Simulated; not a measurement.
## RbBiS₂: a faulty run and its cure

Intended: RbBiS₂, PBE, plane waves and PAW. The input:

```yaml
crystal:
  lattice:
    - [2.0777462497, 1.1995873565, 7.7138507883]
    - [-2.0777462497, 1.1995873565, 7.7138507883]
    - [0.0, -2.3991747131, 7.7138507883]
  atoms:
    - { symbol: Rb, position: [0.5, 0.5, 0.5] }
    - { symbol: Bi, position: [0.0, 0.0, 0.0] }
    - { symbol: S, position: [0.73384964, 0.73384964, 0.73384964] }
    - { symbol: S, position: [0.26615036, 0.26615036, 0.26615036] }
basis:
  ecutwfc: 420
kpoints:
  mp_grid: { grid: [9, 9, 9] }
hamiltonian:
  xc: pbe
  hubbard: { sites: [{ species: Fe, l: d, u_eff: 4.0 }] }
scf:
  occupations: { method: gaussian, width: 0.02 }
output:
  forces: true
  stress: true
  eigenvalues: true
```

The program printed:

```text
Error: inconsistent input (hamiltonian.hubbard.sites[].species, crystal.atoms): hamiltonian.hubbard: Fe is not a species of this cell
```

Problem. Why did this happen?

Solution. The fault is a Hubbard U on a species that isn't in the cell. The entry names no atom of the cell. The cure is the entry removed.

Fix:

```diff
 hamiltonian:
-  hubbard: { sites: [{ species: Fe, l: d, u_eff: 4.0 }] }
```

The mended run converges, with a largest force of 0.092 eV/Å, a gap on the mesh of 1.39 eV.